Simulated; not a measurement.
**TiPd: the effect of functional**

Crystal: TiPd.

```
CELL_PARAMETERS angstrom
3.20106 0.00000 0.00000
0.00000 3.20106 0.00000
0.00000 0.00000 3.20106
ATOMIC_POSITIONS crystal
Pd 0.00000 0.00000 0.00000
Ti 0.50000 0.50000 0.50000
```

The cell isn't the ideal one: volume scaled by 1.02.

Alike in all runs:

- Program: an electronic-structure code
- Task: single point
- Potentials or basis: built-in PAW
- k mesh: 8 × 8 × 8
- Occupations: fermi-dirac, width 0.05 eV
- Spin: no spin polarisation

Task: One run gave: pressure -13.9 GPa. Which functional did it use?
A. LDA
B. PBEsol
C. r2SCAN

Result: A.

| functional | cutoff | pressure (GPa) |
| --- | --- | --- |
| LDA | 420 eV (not typed: the program's choice for these potentials) | -13.9 |
| PBEsol | 420 eV (not typed: the program's choice for these potentials) | -9.5 |
| r2SCAN | 500 eV (not typed: the program's choice for these potentials) | -6.3 |

Caveats: the PAW data sets come from PBE, with cores solved anew for the run's functional, which leaves a small shift of forces and pressure.

Wall time of the runs with 2 atoms in the input: PBEsol single point, 3.7 s; LDA single point, 4.1 s; r2SCAN single point, 8.2 s. They ran on 2 threads of Intel Xeon at 2.5 GHz (Skylake/Cascade Lake). Each time covers all that its run computed. The hosts were shared, and the program was a development build.
